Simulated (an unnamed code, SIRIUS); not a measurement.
**YN: energy against volume and a worked fit**

It takes space group F-43m (No. 216, cubic). Conventional cell: a = 5.296 Å, b = 5.296 Å, c = 5.296 Å, α = 90.00°, β = 90.00°, γ = 90.00°. Y (site symmetry -43m) has 4 N at 2.29 Å as nearest neighbours. N (site symmetry -43m) is surrounded by 4 Y at 2.29 Å.

The cell comes from a database or a generator and needn't be the stable form of this composition.

The cell was scaled at fixed shape and fractions and run with the unnamed code, all-electron LAPW, scalar-relativistic; PBEsol, k mesh 9 × 9 × 9 on the cell of 2 atoms, fermi-dirac occupations of 0.05 eV, no spin polarisation, no spin-orbit coupling. Energies are those that the program minimises, any entropy of the smearing included.

| V (Å³/atom) | energy over the lowest row (meV/atom) |
| --- | --- |
| 17.4533 | 3.28 |
| 17.8247 | 0.00 |
| 18.1960 | ? |
| 18.5674 | 10.25 |
| 18.9387 | 22.72 |
| 19.3101 | 39.48 |
| 19.6814 | 60.10 |

Q: Fit the third-order Birch-Murnaghan form, give V0, B0 and B′, and predict the energy left open.

A: With y = (V0/V)^(2/3), E = E0 + (9 V0 B0/16) [(y - 1)³ B′ + (y - 1)² (6 - 4y)]. Least squares through the rows shown give V0 = 17.8432 Å³/atom, E0 = -0.01 meV, B0 = 119.3 GPa (1 eV/Å³ = 160.218 GPa) and B′ = 3.86, with a largest miss of 0.00 meV. At V = 18.1960 the form with these constants gives 2.51 meV; the run gave 2.50 meV an atom. Other set-ups at this level, from all their volumes (Å³/atom, GPa): SIRIUS, PseudoDojo 0.4.1 PBEsol standard (scalar relativistic): V0 17.845, B0 119.4.

Wall-clock with 2 atoms in the input: PBEsol equation of state in the unnamed code, 1.8 min, on one thread of Arm Neoverse V1. The hosts were shared, and the unnamed code was a development build.
